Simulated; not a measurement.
Computed with DFT PBE, scalar-relativistic, plane waves, PAW. Settings: cutoff 420 eV, Γ-centred meshes spaced at most about 0.3 Å⁻¹, and about 0.25 Å⁻¹ or finer for metals (2π included), Gaussian smearing. No spin polarisation.

Each guess is relaxed in cell and atoms at zero pressure, on a coarse mesh first where it starts far from rest and then on a converged one. The steps can't lower the symmetry of the start, but it can rise. Energies are static (0 K, no zero-point motion).

Two unrelaxed guesses for Al4W:

A.

```cif
data_structure
_symmetry_space_group_name_H-M 'Pm-3m'
_symmetry_Int_Tables_number 221
_cell_length_a 4.1440
_cell_length_b 4.1440
_cell_length_c 4.1440
_cell_angle_alpha 90.000
_cell_angle_beta 90.000
_cell_angle_gamma 90.000
_cell_volume 71.16
loop_
_atom_site_label
_atom_site_type_symbol
_atom_site_symmetry_multiplicity
_atom_site_Wyckoff_symbol
_atom_site_fract_x
_atom_site_fract_y
_atom_site_fract_z
_atom_site_occupancy
Al1 Al 3 c 0.00000 0.50000 0.50000 1
Al2 Al 1 a 0.00000 0.00000 0.00000 1
W1 W 1 b 0.50000 0.50000 0.50000 1
```

B.

```cif
data_structure
_symmetry_space_group_name_H-M 'Pm-3m'
_symmetry_Int_Tables_number 221
_cell_length_a 4.2753
_cell_length_b 4.2753
_cell_length_c 4.2753
_cell_angle_alpha 90.000
_cell_angle_beta 90.000
_cell_angle_gamma 90.000
_cell_volume 78.14
loop_
_atom_site_label
_atom_site_type_symbol
_atom_site_symmetry_multiplicity
_atom_site_Wyckoff_symbol
_atom_site_fract_x
_atom_site_fract_y
_atom_site_fract_z
_atom_site_occupancy
Al1 Al 3 d 0.50000 0.00000 0.00000 1
Al2 Al 1 b 0.50000 0.50000 0.50000 1
W1 W 1 a 0.00000 0.00000 0.00000 1
```

Question: Where do they end, and which end is lower?

Answer: Both fall into one structure. A: Pm-3m at 14.2 Å³/atom → Pm-3m at 23.9 Å³/atom; B: Pm-3m at 15.6 Å³/atom → Pm-3m at 23.9 Å³/atom. Conventional cell: a = 4.922 Å. Al on a site of symmetry 4/mmm is surrounded by 2 W at 2.46 Å and 12 Al at 3.48 Å; Al on a site of symmetry m-3m has 12 Al at 3.48 Å (long contacts); around W lie 6 Al at 2.46 Å.

Space group Pm-3m (No. 221). a = 4.922 Å, b = 4.922 Å, c = 4.922 Å, α = 90.00°, β = 90.00°, γ = 90.00°
```csv
atom,site,symmetry,x,y,z
Al,3c,4/mm.m,0.0000,0.5000,0.5000
Al,1a,m-3m,0.0000,0.0000,0.0000
W,1b,m-3m,0.5000,0.5000,0.5000
```

Ends held by symmetry can be saddle points. This end isn't the lowest form computed: that has space group Cm (No. 8), is reached from a Materials Project cell and lies 0.96 eV/atom below it. Even the lowest of the cells shown lies +0.82 eV/atom against the elements. These runs have no spin–orbit coupling, which can matter for W.

Some candidate types were left out of the draw beforehand, so a known form may be missing.
